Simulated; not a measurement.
The system is NiS (Millerite).

```
CELL_PARAMETERS angstrom
4.80950 2.77677 1.04997
-4.80950 2.77677 1.04997
0.00000 -5.55353 1.04997
ATOMIC_POSITIONS crystal
Ni 0.26362 0.00019 0.00019
Ni 0.00019 0.00019 0.26362
Ni 0.00019 0.26362 0.00019
S 0.39160 0.72880 0.72880
S 0.72880 0.72880 0.39160
S 0.72880 0.39160 0.72880
```

Base run:

* Program: an electronic-structure code
* Functional: PBEsol
* Potentials or basis: built-in PAW
* Cutoff: 420 eV (not typed: the program's choice for these potentials)
* k mesh: 8 × 8 × 8
* Occupations: fermi-dirac, width 0.05 eV
* Spin: collinear spin, ferromagnetic start
* Starting moments: [0.2666666667, 0.2666666667, 0.2666666667, 0.0, 0.0, 0.0] μB
* Fixed moment: 0.8 μB

Its results: pressure -7.6 GPa; site moments Ni +0.19; S +0.05 μB; largest force 0.147 eV/Å.

Task: The run is repeated on the same cell with these changes: fixed moment from 0.8 μB to 4.5 μB; moments at the start from [0.27, 0.27, 0.27, 0.0, 0.0, 0.0] to [1.5, 1.5, 1.5, 0.0, 0.0, 0.0]. What comes out?

Result: Pressure 0.3 GPa; site moments Ni +1.02; S +0.31 μB; largest force 0.231 eV/Å.

Caveats: the total moment is fixed, so each spin has its own Fermi level; the PAW data sets come from PBE, with cores solved anew for the run's functional, which leaves a small shift of forces and pressure; the thresholds are loose for stress.

Of two timed runs behind this (PBEsol single point; inputs of 6 atoms), the shorter took 33 s of wall time and the longer 36 s, on 2 threads of Arm Neoverse V2. Launch command: `dft run input.yaml --threads 2 --pin off --max-ram 5632MiB --backend cpu --events-out ev --progress --plain --runs-dir out`. The hosts were shared, so the times are rough. The program was a development build.
